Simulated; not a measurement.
Ti₃AlC₂: computed properties

Theory: DFT PBE, scalar-relativistic, plane waves, PAW.

Plane waves to 420 eV, a k mesh through Γ of 12×12×2 on the computed 12-atom cell and Gaussian smearing (0.10 eV); no spin polarisation.

The structure is relaxed at this level of theory with its symmetry kept, and needn't be the ground state of this composition.

Space group P6_3/mmc (No. 194). a = 3.079 Å, b = 3.079 Å, c = 18.663 Å, α = 90.00°, β = 90.00°, γ = 120.00°
| atom | site | symmetry | x | y | z |
| --- | --- | --- | --- | --- | --- |
| Ti | 2a | -3m. | 0.0000 | 0.0000 | 0.0000 |
| Ti | 4f | 3m. | 0.3333 | 0.6667 | 0.1268 |
| Al | 2b | -6m2 | 0.0000 | 0.0000 | 0.2500 |
| C | 4f | 3m. | 0.3333 | 0.6667 | 0.5693 |

```json
{
  "Space group": "P6_3/mmc (No. 194)",
  "Volume per atom": "12.77 Å³",
  "Formation energy from the elements' standard states (uncorrected)": "-0.779 eV/atom",
  "Kohn–Sham band gap": "none (metal)",
  "Density of states at the Fermi level": "3.5 states/eV per cell",
  "Orbital (Löwdin) character within 0.5 eV of the Fermi level": "Ti 3d 80 %, Al 3p 10 %"
}
```

It was relaxed from a cell as deposited in COD. Löwdin shares on free-atom orbitals overweight diffuse shells.

Wall times with 12 atoms in the input, where recorded: PBE single point, 88 s; PBE cell relaxation, 1.8 min. They ran on one thread of Arm Neoverse V2. The times give a sense of scale, and aren't a controlled comparison. The hosts were shared with other jobs. The program was a development build.
